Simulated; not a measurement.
# WSeS: reference runs

How does WSeS come out in PBE? The cell is run as given and disturbed.

All numbers are computed with an electronic-structure code; they aren't measurements. Logs are shortened: lines on timing, memory, paths and dates and some standing lists are left out, and cuts for length are marked.

## Step 1: The slab as given

The cell holds a slab with vacuum, 6 atoms: a = 3.248 Å, b = 3.248 Å, c = 22.773 Å, α = 90.00°, β = 90.00°, γ = 120.00°.

## Step 2: Single point, PBE

Input file input.yaml:

```yaml
crystal:
  lattice:
    - [3.2478306547, 0.0, 0.0]
    - [-1.6239153274, 2.8127038542, 0.0]
    - [0.0, 0.0, 22.77338267]
  atoms:
    - { symbol: W, position: [0.3333333333, 0.6666666667, 0.4513228] }
    - { symbol: W, position: [0.0, 0.0, 0.15054715] }
    - { symbol: Se, position: [0.0, 0.0, 0.37720394] }
    - { symbol: Se, position: [0.0, 0.0, 0.52538137] }
    - { symbol: S, position: [0.3333333333, 0.6666666667, 0.21810246] }
    - { symbol: S, position: [0.3333333333, 0.6666666667, 0.08304627] }
hamiltonian:
  xc: pbe
  pseudopotentials: { kind: paw }
kpoints:
  mp_grid: { grid: [9, 9, 2] }
scf:
  occupations: { method: fermi_dirac, width: 0.05 }
output:
  forces: true
  stress: true
  eigenvalues: true
```

Potentials or basis: built-in PAW.

On the command line:

```sh
dft run input.yaml --threads 2 --pin off --max-ram 5120MiB --backend cpu --events-out ev --progress --plain --runs-dir out
```

Standard output:

```text
Warning: RAYON_NUM_THREADS=2 ignored (pool sized by the plan → 2); use --threads N
Engine: dft, aarch64-unknown-linux-gnu
Pseudopotentials: kind: paw
Pseudopotential: W, paw, valence charge 14, recommended cutoff 420 eV (normal), W.paw
Pseudopotential: Se, paw, valence charge 16, recommended cutoff 420 eV (normal), Se.paw
Pseudopotential: S, paw, valence charge 6, recommended cutoff 420 eV (normal), S.paw
Functional definition: PBE
  parameter kappa = 0.804
  parameter beta = 0.06672455060314922
  exchange = pbe_x(kappa = kappa, mu = beta*pi^2/3)
  correlation = pbe_c(beta = beta)
Crystal: 6 atoms, lattice volume = 208.039 Å³
Basis set: ecut = 420 eV, 4157 PW (Γ), exchange–correlation on 48×48×320 points (8 copies of the dense FFT grid, shifted against one another)
Bands: 44, of which v1, the nominal top of the filled ones, is band 36 counted from 1 (35 counted from 0)
Symmetry: 6 space group operations
Space group: P3m1 (ITA 156), of the structure as read, at distance tolerance 5.9e-5 Å
k-points: 24 of 162 (time reversal used)
Non-local potential: W, projectors of the file, l = 0: 3, l = 1: 2, l = 2: 2, l = 3: 1
Non-local potential: Se, projectors of the file, l = 0: 2, l = 1: 2, l = 2: 3, l = 3: 1
Non-local potential: S, projectors of the file, l = 0: 2, l = 1: 2, l = 2: 2
PAW form: soft (Blöchl's): semilocal exchange-correlation on the pseudo side does not see the compensation charge
PAW one-centre angular grid: W, 590 points (default); XC on 64 Gauss nodes
PAW one-centre angular grid: Se, 590 points (default); XC on 64 Gauss nodes
PAW one-centre angular grid: S, 110 points (default); XC on 64 Gauss nodes
Initial density: superposition of atomic densities (neutral atoms: chi_scale 0, normalization atom), corrected by the library's trained network
Initial wavefunctions: pseudopotential atomic-orbital guess
Functional: x = pbe(κ = 0.804, μ = 0.2195149727645171), c = pbe(β = 0.06672455060314922)
SCF iter   1: F=—  HF=-33516.000778 eV  |F-HF|=—  |Δ(HF+E_count)|=         —  Δρ=3.85e-3  dr2=4.31e-2  ethr=1.77e-3  ⟨swp⟩=8.8  Hψ=4694  notcnv=0
preconditioner: auto → Resta (q_TF=auto, 2.286 Å⁻¹)  ε∞=4.3  [insulator: Δε(μ)=0.795 eV  Ē_g=8.493 eV  σ=0.050 eV  W_gap=1.00  n_scr=34 (ndim 8)  ℏωp=15.4 eV  f_vac=0.434  D(μ)=0.00/eV (n_scr^D=0)  ε∞_Penn≈4.3  vacuum switching on, ρ_ref=5.2e-3 e/Å³]
SCF iter   2: F=—  HF=-33516.005409 eV  |F-HF|=—  |Δ(HF+E_count)|=   4.63e-3  Δρ=2.11e-3  dr2=8.18e-3  ethr=5.99e-5  ⟨swp⟩=2.2  Hψ=1785  notcnv=0  defer=39
SCF iter   3: F=—  HF=-33516.007864 eV  |F-HF|=—  |Δ(HF+E_count)|=   2.45e-3  Δρ=1.20e-3  dr2=1.92e-3  ethr=1.14e-5  ⟨swp⟩=2.0  Hψ=1305  notcnv=0  defer=16
automatic band count: iteration 3 solves 43 bands in place of 44: the levels show a gap, and the empty bands left out lie too high to hold charge; the band table lists the bands solved (type scf.n_extra_bands for more)
SCF iter   4: F=—  HF=-33516.009405 eV  |F-HF|=—  |Δ(HF+E_count)|=   1.54e-3  Δρ=6.00e-4  dr2=1.18e-3  ethr=2.67e-6  ⟨swp⟩=2.0  Hψ=1378  notcnv=0  defer=16
SCF iter   5: F=—  HF=-33516.009600 eV  |F-HF|=—  |Δ(HF+E_count)|=   1.94e-4  Δρ=1.40e-4  dr2=5.73e-5  ethr=1.64e-6  ⟨swp⟩=2.0  Hψ=1248  notcnv=0  defer=16
SCF iter   6: F=—  HF=-33516.009526 eV  |F-HF|=—  |Δ(HF+E_count)|=   7.38e-5  Δρ=3.50e-5  dr2=1.08e-5  ethr=7.97e-8  ⟨swp⟩=2.2  Hψ=1624  notcnv=0  defer=16
SCF iter   7: F=—  HF=-33516.009525 eV  |F-HF|=—  |Δ(HF+E_count)|=   1.28e-6  Δρ=1.85e-5  dr2=1.71e-6  ethr=1.50e-8  ⟨swp⟩=2.0  Hψ=1829  notcnv=0  defer=16
SCF iter   8: F=—  HF=-33516.009525 eV  |F-HF|=—  |Δ(HF+E_count)|=   3.02e-8  Δρ=1.53e-5  dr2=1.50e-6  ethr=2.38e-9  ⟨swp⟩=2.0  Hψ=1449  notcnv=0  defer=16
SCF iter   9: F=-33516.009525 eV  HF=-33516.009525 eV  |F-HF|=3.65e-9  |Δ(HF+E_count)|=   1.90e-7  Δρ=2.67e-6  dr2=2.87e-8  ethr=1.39e-10  ⟨swp⟩=8.3  Hψ=5023  notcnv=0
SCF 1 converged in 9 iterations: F = -33516.009525 eV  dr2 = 2.87e-8
SCF converged after 9 iterations
Free energy (F): -33516.009525 eV
Harris-Foulkes:  -33516.009525 eV  (|F-HF|=3.65e-9)
Internal energy: -33516.009505 eV  (E = F + TS)
E sigma→0 (E₀):  -33516.009515 eV
Entropy (-TS):   -0.000019 eV (-0.003 meV/atom)
Fermi energy:    4.829717 eV
--- Per-component energies (eV) ---
  E_band       = -1596.024846
  E_kinetic    = 1354.547619
  E_local      = -51046.963671  (includes V_loc(G=0)·N_el)
  E_nonlocal   = -1132.737323
  E_hartree    = 24951.421669
  E_xc         = -938.076664
  E_vxc        = -850.947769  (∫ρ·V_xc dr)
  E_paw        = -22148.520221  (= ΣΔE_a)
  E_vpaw       = 177.220963  (= ΣTr[D̂ρ^β])
  E_aug_tail   = -0.001344  (compensation charges beyond the density's cutoff)
  E_ewald      = 15444.320429
  E_smearing   = -0.000019  (= −TS)
  E_closure    = 0.000000  (closes the sum)
  Σ components = -33516.009525   (vs F -33516.009525, Δ=0.00e0)
--- Forces (eV/Å), atoms counted from 1 ---
  atom   1  W     -0.00000000     0.00000000    -0.01025578
  atom   2  W     -0.00000000     0.00000000     0.00644379
  atom   3  Se    -0.00000000     0.00000000    -0.29594834
  atom   4  Se     0.00000000     0.00000000     0.33455235
  atom   5  S      0.00000000     0.00000000     0.22192336
  atom   6  S      0.00000000     0.00000000    -0.25669588
  max |Σ_I F_I| component: 1.95e-5 eV/Å
--- Stress (GPa, compression-positive) ---
        0.688737      -0.000000       0.000000
       -0.000000       0.688737       0.000000
        0.000000       0.000000       1.535451
  P = ⅓ Tr σ = 0.9710 GPa (9.710 kbar)
--- Band table (eV; the first three rows and the last of 24) ---
  k-point 0: bands = ["-70.3067", "-69.4590", "-43.0987", "-43.0987", "-43.0976", "-43.0976", "-43.0673", "-43.0673", "-43.0650", "-43.0650", "-43.0547", "-43.0515", "-34.5430", "-34.4574", "-34.4574", "-33.7776", "-33.6031", "-33.6031", "-10.9046", "-10.5107", "-9.2728", "-9.1865", "-2.4599", "-1.9107", "0.6790", "0.6790", "1.6151", "1.9017", "1.9017", "2.1751", "2.1751", "2.3223", "3.3440", "3.3440", "3.7833", "4.1820", "6.4539", "6.4539", "6.7008", "6.7008", "7.5531", "7.5531", "7.7009"]
  k-point 1: bands = ["-70.3067", "-69.4590", "-43.0987", "-43.0987", "-43.0976", "-43.0976", "-43.0673", "-43.0673", "-43.0650", "-43.0650", "-43.0547", "-43.0515", "-34.5430", "-34.4574", "-34.4574", "-33.7776", "-33.6031", "-33.6031", "-10.9046", "-10.5107", "-9.2728", "-9.1865", "-2.4599", "-1.9107", "0.6790", "0.6790", "1.6152", "1.9017", "1.9017", "2.1751", "2.1751", "2.3223", "3.3440", "3.3440", "3.7833", "4.1820", "6.4539", "6.4539", "6.7008", "6.7008", "7.5531", "7.5531", "7.7009"]
  k-point 2: bands = ["-70.3052", "-69.4576", "-43.0987", "-43.0981", "-43.0977", "-43.0970", "-43.0675", "-43.0674", "-43.0653", "-43.0650", "-43.0544", "-43.0512", "-34.5372", "-34.4897", "-34.4649", "-33.7710", "-33.6350", "-33.6105", "-10.7186", "-10.3162", "-9.1834", "-9.1134", "-2.2409", "-1.6648", "0.2157", "0.8613", "1.0287", "1.6211", "1.6235", "1.7135", "2.3646", "2.4250", "3.0279", "3.2961", "3.7156", "4.0106", "6.3422", "6.3773", "6.5334", "6.8050", "7.0032", "7.2041", "7.4599"]
  k-point 23: bands = ["-70.2926", "-69.4450", "-43.0965", "-43.0953", "-43.0948", "-43.0944", "-43.0693", "-43.0686", "-43.0666", "-43.0662", "-43.0520", "-43.0486", "-34.6610", "-34.6312", "-34.4872", "-33.8036", "-33.7747", "-33.7143", "-8.7084", "-8.4606", "-8.0443", "-7.9949", "-1.8914", "-1.5266", "-1.0898", "-0.9418", "-0.6680", "-0.1700", "-0.0362", "0.5513", "0.7199", "1.0169", "1.5479", "1.9733", "3.6663", "4.4427", "5.2162", "6.2519", "7.0410", "7.3594", "7.6296", "8.0473", "8.9223"]
```

It took 7.9 s on 2 threads of Arm Neoverse V2, shared host; peak memory 0.58 GiB.

What came out:

```yaml
Free_energy: -33516.0095 eV
Largest_force: 0.335 eV/Å
Band_gap_on_the_k_mesh: 0.77 eV, direct
```

Forces in eV/Å, atoms in the order of the input:
```
W    0.000  0.000 -0.010
W    0.000  0.000  0.006
Se   0.000  0.000 -0.296
Se   0.000  0.000  0.335
S    0.000  0.000  0.222
S    0.000  0.000 -0.257
```

Levels at points of the mesh, in eV from the valence-band top:
| k point | band 32 | band 33 | band 34 | band 35 | band 36 | band 37 | band 38 | band 39 | band 40 | band 41 |
| --- | --- | --- | --- | --- | --- | --- | --- | --- | --- | --- |
| (0.00, 0.00, 0.00) | -2.12 | -1.10 | -1.10 | -0.66 | -0.26 | 2.01 | 2.01 | 2.26 | 2.26 | 3.11 |
| (0.00, 0.00, -0.50) | -2.12 | -1.10 | -1.10 | -0.66 | -0.26 | 2.01 | 2.01 | 2.26 | 2.26 | 3.11 |

Caveat: odd divisions of the mesh miss points on the zone boundary, where band edges often lie, so the gap on the mesh can be too wide; spin-orbit coupling is left out, which moves the levels of the heavy elements. PBE gaps usually lie below the measured ones, often by a third to a half.

## Step 3: Single point, PBE (atoms moved at random, drawn with an rms of 0.05 Å)

Input file input.yaml:

```yaml
crystal:
  lattice:
    - [3.2478306547, 0.0, 0.0]
    - [-1.6239153274, 2.8127038542, 0.0]
    - [0.0, 0.0, 22.77338267]
  atoms:
    - { symbol: W, position: [0.334694, 0.664846, 0.450554] }
    - { symbol: W, position: [0.006197, -0.00038, 0.153832] }
    - { symbol: Se, position: [-0.016688, -0.018331, 0.379018] }
    - { symbol: Se, position: [-0.007061, 0.001441, 0.524263] }
    - { symbol: S, position: [0.342136, 0.691134, 0.216027] }
    - { symbol: S, position: [0.320378, 0.651671, 0.083417] }
hamiltonian:
  xc: pbe
  pseudopotentials: { kind: paw }
kpoints:
  mp_grid: { grid: [9, 9, 2] }
scf:
  occupations: { method: fermi_dirac, width: 0.05 }
output:
  forces: true
  stress: true
  eigenvalues: true
```

Potentials or basis: built-in PAW.

On the command line:

```sh
dft run input.yaml --threads 2 --pin off --max-ram 5120MiB --backend cpu --events-out ev --progress --plain --runs-dir out
```

Standard output:

```text
Warning: RAYON_NUM_THREADS=2 ignored (pool sized by the plan → 2); use --threads N
Engine: dft, aarch64-unknown-linux-gnu
Pseudopotentials: kind: paw
Pseudopotential: W, paw, valence charge 14, recommended cutoff 420 eV (normal), W.paw
Pseudopotential: Se, paw, valence charge 16, recommended cutoff 420 eV (normal), Se.paw
Pseudopotential: S, paw, valence charge 6, recommended cutoff 420 eV (normal), S.paw
Functional definition: PBE
  parameter kappa = 0.804
  parameter beta = 0.06672455060314922
  exchange = pbe_x(kappa = kappa, mu = beta*pi^2/3)
  correlation = pbe_c(beta = beta)
Crystal: 6 atoms, lattice volume = 208.039 Å³
Basis set: ecut = 420 eV, 4157 PW (Γ), exchange–correlation on 48×48×320 points (8 copies of the dense FFT grid, shifted against one another)
Bands: 44, of which v1, the nominal top of the filled ones, is band 36 counted from 1 (35 counted from 0)
Symmetry: 1 space group operations
Space group: P1 (ITA 1), of the structure as read, at distance tolerance 5.9e-5 Å
k-points: 82 of 162 (time reversal used)
Non-local potential: W, projectors of the file, l = 0: 3, l = 1: 2, l = 2: 2, l = 3: 1
Non-local potential: Se, projectors of the file, l = 0: 2, l = 1: 2, l = 2: 3, l = 3: 1
Non-local potential: S, projectors of the file, l = 0: 2, l = 1: 2, l = 2: 2
PAW form: soft (Blöchl's): semilocal exchange-correlation on the pseudo side does not see the compensation charge
PAW one-centre angular grid: W, 590 points (default); XC on 64 Gauss nodes
PAW one-centre angular grid: Se, 590 points (default); XC on 64 Gauss nodes
PAW one-centre angular grid: S, 110 points (default); XC on 64 Gauss nodes
Initial density: superposition of atomic densities (neutral atoms: chi_scale 0, normalization atom), corrected by the library's trained network
Initial wavefunctions: pseudopotential atomic-orbital guess
Functional: x = pbe(κ = 0.804, μ = 0.2195149727645171), c = pbe(β = 0.06672455060314922)
SCF iter   1: F=—  HF=-33515.703177 eV  |F-HF|=—  |Δ(HF+E_count)|=         —  Δρ=3.75e-3  dr2=2.34e-2  ethr=1.77e-3  ⟨swp⟩=9.6  Hψ=16676  notcnv=0  defer=7
preconditioner: auto → Resta (q_TF=auto, 2.286 Å⁻¹)  ε∞=4.2  [insulator: Δε(μ)=0.623 eV  Ē_g=8.602 eV  σ=0.050 eV  W_gap=1.00  n_scr=34 (ndim 8)  ℏωp=15.4 eV  f_vac=0.442  D(μ)=0.00/eV (n_scr^D=0)  ε∞_Penn≈4.2  vacuum switching on, ρ_ref=5.4e-3 e/Å³]
SCF iter   2: F=—  HF=-33515.708671 eV  |F-HF|=—  |Δ(HF+E_count)|=   5.49e-3  Δρ=2.06e-3  dr2=4.64e-3  ethr=3.25e-5  ⟨swp⟩=2.0  Hψ=6599  notcnv=0  defer=110
SCF iter   3: F=—  HF=-33515.712001 eV  |F-HF|=—  |Δ(HF+E_count)|=   3.33e-3  Δρ=9.93e-4  dr2=1.78e-3  ethr=6.44e-6  ⟨swp⟩=2.0  Hψ=4571  notcnv=0  defer=47
automatic band count: iteration 3 solves 43 bands in place of 44: the levels show a gap, and the empty bands left out lie too high to hold charge; the band table lists the bands solved (type scf.n_extra_bands for more)
SCF iter   4: F=—  HF=-33515.713121 eV  |F-HF|=—  |Δ(HF+E_count)|=   1.12e-3  Δρ=2.13e-4  dr2=4.96e-4  ethr=2.47e-6  ⟨swp⟩=2.0  Hψ=4738  notcnv=0  defer=47
SCF iter   5: F=—  HF=-33515.713083 eV  |F-HF|=—  |Δ(HF+E_count)|=   3.83e-5  Δρ=9.92e-5  dr2=6.31e-5  ethr=6.89e-7  ⟨swp⟩=2.1  Hψ=4236  notcnv=0  defer=47
SCF iter   6: F=—  HF=-33515.712938 eV  |F-HF|=—  |Δ(HF+E_count)|=   1.44e-4  Δρ=5.19e-5  dr2=1.66e-5  ethr=8.76e-8  ⟨swp⟩=2.3  Hψ=5063  notcnv=0  defer=51
SCF iter   7: F=—  HF=-33515.712935 eV  |F-HF|=—  |Δ(HF+E_count)|=   3.17e-6  Δρ=2.35e-5  dr2=2.25e-6  ethr=2.30e-8  ⟨swp⟩=2.2  Hψ=5681  notcnv=0  defer=51
SCF iter   8: F=—  HF=-33515.712935 eV  |F-HF|=—  |Δ(HF+E_count)|=   5.00e-8  Δρ=8.21e-6  dr2=3.23e-7  ethr=3.13e-9  ⟨swp⟩=2.5  Hψ=6017  notcnv=0  defer=55
SCF iter   9: F=-33515.712935 eV  HF=-33515.712935 eV  |F-HF|=3.75e-8  |Δ(HF+E_count)|=   7.86e-9  Δρ=3.40e-6  dr2=7.82e-8  ethr=1.39e-10  ⟨swp⟩=10.0  Hψ=16334  notcnv=0
SCF 1 converged in 9 iterations: F = -33515.712935 eV  dr2 = 7.82e-8
SCF converged after 9 iterations
Free energy (F): -33515.712935 eV
Harris-Foulkes:  -33515.712935 eV  (|F-HF|=3.75e-8)
Internal energy: -33515.712850 eV  (E = F + TS)
E sigma→0 (E₀):  -33515.712893 eV
Entropy (-TS):   -0.000085 eV (-0.014 meV/atom)
Fermi energy:    4.756128 eV
--- Per-component energies (eV) ---
  E_band       = -1598.150223
  E_kinetic    = 1358.607001
  E_local      = -51798.947983  (includes V_loc(G=0)·N_el)
  E_nonlocal   = -1132.564163
  E_hartree    = 25325.127447
  E_xc         = -939.439371
  E_vxc        = -852.736086  (∫ρ·V_xc dr)
  E_paw        = -22148.639958  (= ΣΔE_a)
  E_vpaw       = 177.263423  (= ΣTr[D̂ρ^β])
  E_aug_tail   = -0.001314  (compensation charges beyond the density's cutoff)
  E_ewald      = 15820.145491
  E_smearing   = -0.000085  (= −TS)
  E_closure    = -0.000000  (closes the sum)
  Σ components = -33515.712935   (vs F -33515.712935, Δ=0.00e0)
--- Forces (eV/Å), atoms counted from 1 ---
  atom   1  W     -0.68303654    -0.41133674     0.84523375
  atom   2  W     -0.77349789     0.50910487    -3.08683797
  atom   3  Se     0.37109580     0.47688681    -1.39460750
  atom   4  Se     0.31223952    -0.06360608     0.57401082
  atom   5  S      0.47051127    -0.84563365     2.53380311
  atom   6  S      0.30268787     0.33458530     0.52847106
  max |Σ_I F_I| component: 7.33e-5 eV/Å
--- Stress (GPa, compression-positive) ---
        2.657397       0.017038       0.079042
        0.017038       1.688690      -2.006076
        0.079042      -2.006076       4.731049
  P = ⅓ Tr σ = 3.0257 GPa (30.257 kbar)
--- Band table (eV; the first three rows and the last of 82) ---
  k-point 0: bands = ["-70.2935", "-69.4193", "-43.1041", "-43.1025", "-43.0954", "-43.0945", "-43.0677", "-43.0643", "-43.0625", "-43.0599", "-43.0504", "-43.0470", "-34.5488", "-34.4772", "-34.4627", "-33.7535", "-33.5916", "-33.5807", "-11.0569", "-10.6199", "-9.2597", "-9.1928", "-2.5313", "-1.9598", "0.3027", "0.3559", "1.6980", "1.7394", "1.9537", "2.0224", "2.0427", "2.2958", "3.0710", "3.3741", "3.8827", "4.4367", "6.0716", "6.3341", "6.9116", "7.1503", "7.3750", "7.6365", "7.8160"]
  k-point 1: bands = ["-70.2935", "-69.4193", "-43.1041", "-43.1025", "-43.0954", "-43.0945", "-43.0677", "-43.0643", "-43.0625", "-43.0599", "-43.0504", "-43.0470", "-34.5487", "-34.4772", "-34.4627", "-33.7535", "-33.5916", "-33.5806", "-11.0569", "-10.6199", "-9.2597", "-9.1928", "-2.5313", "-1.9598", "0.3027", "0.3559", "1.6980", "1.7394", "1.9537", "2.0224", "2.0427", "2.2958", "3.0710", "3.3741", "3.8827", "4.4367", "6.0716", "6.3341", "6.9116", "7.1503", "7.3750", "7.6365", "7.8160"]
  k-point 2: bands = ["-70.2921", "-69.4178", "-43.1040", "-43.1019", "-43.0952", "-43.0942", "-43.0678", "-43.0645", "-43.0626", "-43.0601", "-43.0501", "-43.0467", "-34.5431", "-34.4974", "-34.4829", "-33.7467", "-33.6168", "-33.5955", "-10.8715", "-10.4241", "-9.1726", "-9.1218", "-2.3201", "-1.7183", "-0.0995", "0.4374", "1.0733", "1.4287", "1.6304", "1.7728", "2.1927", "2.3666", "2.8369", "3.2943", "3.8311", "4.2367", "6.0523", "6.2461", "6.6863", "7.0694", "7.2015", "7.2631", "7.4945"]
  k-point 81: bands = ["-70.2819", "-69.4076", "-43.1022", "-43.0996", "-43.0944", "-43.0908", "-43.0693", "-43.0653", "-43.0642", "-43.0606", "-43.0482", "-43.0446", "-34.7131", "-34.5439", "-34.5012", "-33.8300", "-33.6981", "-33.6551", "-9.3898", "-8.7024", "-8.6314", "-8.3619", "-2.3101", "-1.5757", "-1.1041", "-0.7114", "-0.4951", "0.0835", "0.2042", "1.1902", "1.4132", "2.0618", "2.2803", "2.4574", "2.8435", "3.7208", "6.1269", "6.3464", "6.6496", "7.2341", "7.4173", "8.0064", "8.4459"]
```

It took 25 s on 2 threads of Arm Neoverse V2, shared host; peak memory 0.85 GiB.

What came out:

* Free energy: -33515.7129 eV
* Largest force: 3.223 eV/Å
* Band gap on the k mesh: 0.62 eV, indirect (least direct gap 0.63 eV)

Forces in eV/Å, atoms in the order of the input:
```
W   -0.683 -0.411  0.845
W   -0.773  0.509 -3.087
Se   0.371  0.477 -1.395
Se   0.312 -0.064  0.574
S    0.471 -0.846  2.534
S    0.303  0.335  0.528
```

Caveat: odd divisions of the mesh miss points on the zone boundary, where band edges often lie, so the gap on the mesh can be too wide; spin-orbit coupling is left out, which moves the levels of the heavy elements.
